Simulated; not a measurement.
# EuZn2Sb2 (P-3m1): a series of runs, part 3 of 3

## (5) Single point, PBE, collinear spin, ferromagnetic start

Contents of input.yaml:

```yaml
crystal:
  lattice:
    - [4.5108652591, 0.0, 0.0]
    - [-2.2554326296, 3.9065239075, 0.0]
    - [0.0, 0.0, 7.52254615]
  atoms:
    - { symbol: Eu, position: [0.0, 0.0, 0.0], spin: 5.2 }
    - { symbol: Sb, position: [0.3333333333, 0.6666666667, 0.26742567] }
    - { symbol: Sb, position: [0.6666666667, 0.3333333333, 0.73257433] }
    - { symbol: Zn, position: [0.3333333333, 0.6666666667, 0.63849701] }
    - { symbol: Zn, position: [0.6666666667, 0.3333333333, 0.36150299] }
hamiltonian:
  xc: pbe
  pseudopotentials: { kind: paw }
magnetization:
  spin_polarized: true
  initial_magnetization: 5.2
  spin_locking: { lock_magnetization: hard }
kpoints:
  mp_grid: { grid: [6, 6, 3] }
scf:
  occupations: { method: fermi_dirac, width: 0.05 }
  lower_state_search: "off"
output:
  forces: true
  stress: true
  eigenvalues: true
```

Potentials or basis: built-in PAW.

Launch:

```console
dft run input.yaml --threads 2 --pin off --max-ram 5632MiB --backend cpu --events-out ev --progress --plain --runs-dir out
```

Standard output:

```text
Warning: output.stress: scf.convergence.dr2_threshold = 1e-7 eV (the SCF's general default) is looser than the 5e-10 eV advised for a printed stress (1e-10 eV for each atom of the cell: 5). What an SCF threshold leaves in a stress goes as its square root, and in the free energy as the threshold itself, and one threshold admits the most on a small cell: of the crystals measured, under no hybrid functional and no lock of the moments, on runs that ended without the residual-converged pass, on stresses that held no estimate of that error, the worst erred by over 100 MPa in a component at 1e-7 eV an atom and by under 5 at 1e-10. Set scf.convergence.dr2_threshold to 5e-10 eV or tighter. The threshold is an SCF's pass mark: one that does not reach it within its budget of iterations ends unconverged, or closes short of it on a stop that the run arms, and scf.convergence.dr2_threshold's page says what that costs each kind of run
Warning: RAYON_NUM_THREADS=2 ignored (pool sized by the plan → 2); use --threads N
Engine: dft, aarch64-unknown-linux-gnu
Pseudopotentials: kind: paw
Pseudopotential: Eu, paw, valence charge 17, recommended cutoff 420 eV (normal), Eu.paw
Pseudopotential: Sb, paw, valence charge 15, recommended cutoff 420 eV (normal), Sb.paw
Pseudopotential: Zn, paw, valence charge 12, recommended cutoff 420 eV (normal), Zn.paw
Functional definition: PBE
  parameter kappa = 0.804
  parameter beta = 0.06672455060314922
  exchange = pbe_x(kappa = kappa, mu = beta*pi^2/3)
  correlation = pbe_c(beta = beta)
Crystal: 5 atoms, lattice volume = 132.561 Å³
Basis set: ecut = 420 eV, 2575 PW (Γ), exchange–correlation on 64×64×108 points (8 copies of the dense FFT grid, shifted against one another)
Bands: 46, of which v1, the nominal top of the filled ones, is band 36 counted from 1 (35 counted from 0)
Symmetry: 12 space group operations
Space group: P-3m1 (ITA 164), of the structure as read, at distance tolerance 5.1e-5 Å
Magnetic group: BNS 164.85 (UNI 1315), of the structure as read, at distance tolerance 5.1e-5 Å
k-points: 17 of 108
Non-local potential: Eu, projectors of the file, l = 0: 3, l = 1: 2, l = 2: 2, l = 3: 3
Non-local potential: Sb, projectors of the file, l = 0: 2, l = 1: 2, l = 2: 2, l = 3: 2
Non-local potential: Zn, projectors of the file, l = 0: 2, l = 1: 2, l = 2: 3, l = 3: 1
PAW form: soft (Blöchl's): semilocal exchange-correlation on the pseudo side does not see the compensation charge
PAW one-centre angular grid: Eu, 590 points (default); XC on 64 Gauss nodes
PAW one-centre angular grid: Sb, 590 points (default); XC on 64 Gauss nodes
PAW one-centre angular grid: Zn, 590 points (default); XC on 64 Gauss nodes
Initial density: superposition of atomic densities (chi_scale 0.1, normalization cell)
Starting moments: Σ|m| = 5.2 μB on 1 of 5 sites
Initial wavefunctions: pseudopotential atomic-orbital guess
Functional: x = pbe(κ = 0.804, μ = 0.2195149727645171), c = pbe(β = 0.06672455060314922)
[... 17 lines left out ...]
SCF iter  16: F=—  HF=-28374.762806 eV  |F-HF|=—  |Δ(HF+E_count)|=   6.74e-6  Δρ=2.25e-4 (↑2.25e-4 ↓2.46e-5)  dr2=1.07e-4  dr2_m=1.37e-5  M=5.200 μB ∫|m|=7.691 μB  β_m=0.71  ethr=1.51e-7  ⟨swp⟩=2.2  Hψ=2151  notcnv=0  defer=57
SCF iter  17: F=—  HF=-28374.762806 eV  |F-HF|=—  |Δ(HF+E_count)|=   4.82e-7  Δρ=1.80e-4 (↑1.80e-4 ↓1.47e-5)  dr2=6.35e-5  dr2_m=8.95e-6  M=5.200 μB ∫|m|=7.692 μB  β_m=0.55  ethr=1.50e-7  ⟨swp⟩=1.0  Hψ=1506  notcnv=0  defer=57
SCF iter  18: F=—  HF=-28374.762803 eV  |F-HF|=—  |Δ(HF+E_count)|=   2.44e-6  Δρ=3.98e-5 (↑3.98e-5 ↓8.54e-6)  dr2=4.59e-6  dr2_m=4.25e-7  M=5.200 μB ∫|m|=7.694 μB  β_m=0.77  ethr=8.94e-8  ⟨swp⟩=1.0  Hψ=1532  notcnv=0  defer=57
SCF iter  19: F=—  HF=-28374.762803 eV  |F-HF|=—  |Δ(HF+E_count)|=   1.82e-7  Δρ=1.95e-5 (↑1.95e-5 ↓3.31e-6)  dr2=7.83e-7  dr2_m=1.12e-7  M=5.200 μB ∫|m|=7.695 μB  β_m=0.86  ethr=6.47e-9  ⟨swp⟩=1.7  Hψ=1568  notcnv=0  defer=57
SCF iter  20: F=—  HF=-28374.762803 eV  |F-HF|=—  |Δ(HF+E_count)|=   7.92e-8  Δρ=9.16e-6 (↑9.16e-6 ↓2.09e-6)  dr2=1.49e-7  dr2_m=2.23e-8  M=5.200 μB ∫|m|=7.696 μB  β_m=0.82  ethr=1.10e-9  ⟨swp⟩=2.0  Hψ=1779  notcnv=0  defer=57
SCF iter  21: F=-28374.762803 eV  HF=-28374.762803 eV  |F-HF|=6.29e-10  |Δ(HF+E_count)|=   3.49e-9  Δρ=1.28e-6 (↑1.28e-6 ↓6.76e-7)  dr2=5.80e-9  dr2_m=3.84e-10  M=5.200 μB ∫|m|=7.695 μB  ethr=1.41e-10  ⟨swp⟩=10.9  Hψ=6266  notcnv=0
SCF 1 converged in 21 iterations: F = -28374.762803 eV  dr2 = 5.80e-9
SCF converged after 21 iterations
Stability checked in part: among states of this total moment the steps that led to this state did not find it unstable. No probe was made; neither looks for a lower state of another moment (fixed_total_moment; see scf.lower_state_search)
Magnetization: 5.2000 μB (38.1000 up, 32.9000 down)
Absolute magnetization: 7.6954 μB (∫|ρ↑−ρ↓|, with the PAW one-centre terms)
Spin contamination: 1.3596 ħ² per cell (⟨S²⟩ above its minimum at these occupations)
Per-site moments (μB) at R_I (Å): [(6.442578903207236, 1.3574735308960126), (-0.13134218755561683, 1.113251512646782), (-0.13134218755561594, 1.113251512646782), (-0.11833649094204395, 1.113251512646782), (-0.1183364909420436, 1.113251512646782)]
Free energy (F): -28374.762803 eV
Harris-Foulkes:  -28374.762803 eV  (|F-HF|=6.29e-10)
Internal energy: -28374.713012 eV  (E = F + TS)
E sigma→0 (E₀):  -28374.737908 eV
Entropy (-TS):   -0.049791 eV (-9.958 meV/atom)
Fermi energy:    9.853381 (↑ 8.766739, ↓ 10.940023) eV
--- Per-component energies (eV) ---
  E_band       = -308.792820
  E_kinetic    = 1032.467351
  E_local      = -8824.134977  (includes V_loc(G=0)·N_el)
  E_nonlocal   = 2412.865207
  E_hartree    = 3783.996174
  E_xc         = -731.260882
  E_vxc        = -502.880983  (∫ρ·V_xc dr)
  E_paw        = -19187.453161  (= ΣΔE_a)
  E_vpaw       = -1995.101652  (= ΣTr[D̂ρ^β])
  E_aug_tail   = -0.000713  (compensation charges beyond the density's cutoff)
  E_ewald      = -6861.192012
  E_smearing   = -0.049791  (= −TS)
  E_closure    = -0.000000  (closes the sum)
  Σ components = -28374.762803   (vs F -28374.762803, Δ=0.00e0)
--- Forces (eV/Å), atoms counted from 1 ---
  atom   1  Eu     0.00000000     0.00000000     0.00000000
  atom   2  Sb     0.00000000     0.00000000    -0.13993222
  atom   3  Sb    -0.00000000    -0.00000000     0.13993222
  atom   4  Zn     0.00000000     0.00000000     0.07737079
  atom   5  Zn    -0.00000000    -0.00000000    -0.07737079
  max |Σ_I F_I| component: 4.63e-18 eV/Å
--- Stress (GPa, compression-positive) ---
        1.608097       0.000000      -0.000000
        0.000000       1.608097      -0.000000
       -0.000000       0.000000      -0.926339
  P = ⅓ Tr σ = 0.7633 GPa (7.633 kbar)
--- Band table (eV; the first three rows and the last of 34) ---
  k-point 0 ↑: bands = ["-32.2396", "-19.0079", "-19.0079", "-19.0074", "-19.0074", "-18.9799", "-18.9799", "-18.9795", "-18.9791", "-18.9788", "-18.9788", "-10.9373", "-10.8554", "-10.8554", "-1.0346", "0.0987", "2.2962", "2.2962", "2.3333", "2.3333", "2.4592", "2.4592", "2.5266", "2.5928", "2.5928", "2.6141", "4.8666", "8.2528", "8.2528", "8.3269", "8.3591", "8.3591", "8.4899", "8.5051", "8.5051", "8.5398", "9.5603", "9.9896", "9.9896", "10.1556", "10.7606", "11.1638", "11.4519", "11.4519", "12.2063", "12.2063"]
  k-point 1 ↑: bands = ["-32.2396", "-19.0085", "-19.0085", "-19.0068", "-19.0068", "-18.9796", "-18.9796", "-18.9794", "-18.9792", "-18.9791", "-18.9791", "-10.9376", "-10.8554", "-10.8554", "-0.8524", "-0.1668", "2.2925", "2.2925", "2.3365", "2.3365", "2.4616", "2.4616", "2.4707", "2.5362", "2.5904", "2.5904", "5.6792", "7.9758", "8.2571", "8.2571", "8.4786", "8.5034", "8.5034", "8.5398", "8.5876", "8.5876", "8.6668", "9.4149", "9.4149", "9.5714", "11.2315", "11.4530", "11.4530", "12.3188", "12.8758", "12.8758"]
  k-point 2 ↑: bands = ["-32.2390", "-19.0083", "-19.0076", "-19.0073", "-19.0066", "-18.9802", "-18.9800", "-18.9792", "-18.9788", "-18.9786", "-18.9785", "-10.9309", "-10.8787", "-10.8605", "-0.8288", "0.1690", "2.3026", "2.3145", "2.3527", "2.3573", "2.4391", "2.4528", "2.5256", "2.5620", "2.5902", "2.6715", "5.1516", "6.7656", "7.7973", "8.0105", "8.3544", "8.3595", "8.4969", "8.5112", "8.5112", "8.5698", "8.6601", "9.2950", "9.3999", "10.6391", "11.1263", "11.5848", "12.1068", "12.2225", "12.3848", "13.2383"]
  k-point 16 ↓: bands = ["-29.3307", "-19.0419", "-19.0413", "-19.0413", "-19.0395", "-19.0191", "-19.0191", "-19.0159", "-19.0151", "-19.0151", "-19.0140", "-8.8463", "-8.8463", "-8.8283", "0.0932", "0.0932", "2.3416", "2.3546", "2.3628", "2.3628", "2.3826", "2.4152", "2.4152", "2.4919", "2.7031", "2.7031", "4.5403", "4.5403", "5.8655", "6.8951", "7.6746", "7.6746", "11.2208", "11.2208", "12.3813", "12.7943", "12.7943", "12.9529", "13.0968", "13.0968", "13.1584", "13.3728", "13.5982", "13.7695", "13.7695", "14.6019"]
```

Run time: 16 s. Hardware: 2 threads of Arm Neoverse V2, shared host; peak memory 0.54 GiB.

Results:

```yaml
Free_energy: -28374.7628 eV
Pressure: 0.8 GPa
Largest_force: 0.140 eV/Å
Net_moment: 5.20 μB per cell
Absolute_moment: 7.70 μB per cell
Site_moments: Eu +6.44; Sb -0.13; Zn -0.12 μB
```

Forces in eV/Å, atoms in the order of the input:
```
Eu   0.000  0.000  0.000
Sb   0.000  0.000 -0.140
Sb   0.000  0.000  0.140
Zn   0.000  0.000  0.077
Zn   0.000  0.000 -0.077
```

Caveat: spin-orbit coupling is left out, which moves the levels of the heavy elements; the total moment is fixed, so each spin has its own Fermi level; a cell with one magnetic atom can't hold antiferromagnetic order, which such compounds often take; without U or exact exchange the f levels are misplaced, which can close gaps and shift moments and volumes; the thresholds are loose for stress. The state reached can hang on the start; a lower one may exist.

## (6) Single point, PBE, collinear spin, ferromagnetic start

Edit input.yaml of step 5 so:

```diff
@@ -6,3 +6,3 @@
   atoms:
-    - { symbol: Eu, position: [0.0, 0.0, 0.0], spin: 5.2 }
+    - { symbol: Eu, position: [0.0, 0.0, 0.0], spin: 7.0 }
     - { symbol: Sb, position: [0.3333333333, 0.6666666667, 0.26742567] }
@@ -16,3 +16,3 @@
   spin_polarized: true
-  initial_magnetization: 5.2
+  initial_magnetization: 7.0
   spin_locking: { lock_magnetization: hard }
@@ -27 +27,5 @@
   eigenvalues: true
+  write_density: true
+  write_potential: true
+  elf: true
+  volumetric_format: npy
```

Potentials or basis: built-in PAW.

Launch:

```console
dft run input.yaml --threads 2 --pin off --max-ram 5632MiB --backend cpu --events-out ev --progress --plain --runs-dir out
```

Wall time 16 s (2 threads of Arm Neoverse V2, shared host); peak memory 0.54 GiB.

Results (log left out):

```
Free energy     : -28375.9359 eV
Pressure        : 0.8 GPa
Largest force   : 0.158 eV/Å
Net moment      : 7.00 μB per cell
Absolute moment : 7.14 μB per cell
Site moments    : Eu +6.84; Sb -0.02; Zn +0.00 μB
```

Forces in eV/Å, atoms in the order of the input:
```
Eu   0.000  0.000  0.000
Sb   0.000  0.000 -0.158
Sb   0.000  0.000  0.158
Zn   0.000  0.000  0.017
Zn   0.000  0.000 -0.017
```

Stress tensor (GPa, compression positive):
```
1.17 0.00 0.00
0.00 1.17 0.00
0.00 0.00 0.07
```

Caveat: spin-orbit coupling is left out, which moves the levels of the heavy elements; the total moment is fixed, so each spin has its own Fermi level; a cell with one magnetic atom can't hold antiferromagnetic order, which such compounds often take; without U or exact exchange the f levels are misplaced, which can close gaps and shift moments and volumes; the thresholds are loose for stress. The state reached can hang on the start; a lower one may exist.

## (7) Summary

| spin | fixed moment (μB) | pressure (GPa) | moment (μB) | largest force (eV/Å) |
| --- | --- | --- | --- | --- |
| collinear, program default start | 0.0 | -0.5 | 0.00 | 0.31 |
| collinear, ferromagnetic start | 1.8 | 0.1 | 1.80 | 0.21 |
| collinear, ferromagnetic start | 3.5 | 2.0 | 3.50 | 0.18 |
| collinear, ferromagnetic start | 5.2 | 0.8 | 5.20 | 0.14 |
| collinear, ferromagnetic start | 7.0 | 0.8 | 7.00 | 0.16 |

Alike in all rows: task single point; level PBE; potentials or basis built-in PAW; cell as given; k mesh 6 × 6 × 3; cutoff (eV) 420; smearing fermi-dirac 0.05 eV.

Caveats: spin-orbit coupling is left out, which moves the levels of the heavy elements; the total moment is fixed, so each spin has its own Fermi level; without U or exact exchange the f levels are misplaced, which can close gaps and shift moments and volumes; the thresholds are loose for stress; a cell with one magnetic atom can't hold antiferromagnetic order, which such compounds often take (some runs).

Total energies depend on the potentials used, so only differences within one code and one set of settings carry meaning.
